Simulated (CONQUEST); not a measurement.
# ZnO (zincite) under changes of volume

One of the cells (11.900 Å³/atom); the others are scaled copies at fixed shape and fractional positions:

```
Zn O
1.0
     3.24931    0.00000    0.00000
     0.00000    5.20571    0.00000
     0.00000    0.00000    5.62797
Zn O
4 4
Direct
  0.00000 0.00000 0.33333
  0.50000 0.00000 0.83333
  0.00000 0.50000 0.66667
  0.50000 0.50000 0.16667
  0.00000 0.87901 0.66667
  0.50000 0.87901 0.16667
  0.00000 0.37901 0.33333
  0.50000 0.37901 0.83333
```

| Property | Result |
| --- | --- |
| Program | CONQUEST 1.3 |
| Functional | PBE |
| Potentials or basis | PseudoDojo NC PBE, SZ, grid of 36 × 60 × 60 points |
| k mesh | 8 × 5 × 5 |
| Occupations | fermi-dirac, width 0.05 eV |
| Spin | no spin polarisation |

| volume (Å³/atom) | energy over the lowest point (meV/atom) | pressure (GPa) |
| --- | --- | --- |
| 11.186 | 217.09 | 36.8 |
| 11.424 | ? | ? |
| 11.662 | 121.60 | 27.7 |
| 11.900 | 83.38 | 23.8 |
| 12.138 | 50.81 | 20.1 |
| 12.376 | 23.31 | 17.0 |
| 12.614 | 0.00 | 14.4 |

Question: What does the run at 11.424 Å³/atom give?

Answer: Energy over the lowest point 165.99 meV/atom; pressure 32.1 GPa.

Worked out: A Birch-Murnaghan fit of order 3 (a polynomial in V^(-2/3)) to the other rows has no minimum within the range. It gives 165.86 meV/atom at 11.424 Å³/atom, against the run's 165.99, and -dE/dV = 32.1 GPa, against 32.1.

Energies are extrapolated to zero smearing.

Caveats: the atomic basis is small; the basis of atomic orbitals isn't converged, which shifts pressures, moduli and gaps; the real-space grid is too coarse here: the forces don't sum to zero and aren't listed, and the energy moves when atoms move against the grid (some runs).

Run times: 7 timed runs behind this (PBE equation of state) took 15 to 17 s of wall time each (median 16 s), on one thread of Intel Xeon 6975P-C (Granite Rapids). Launch command: `Conquest`. The hosts were shared with other jobs, which can slow a run.
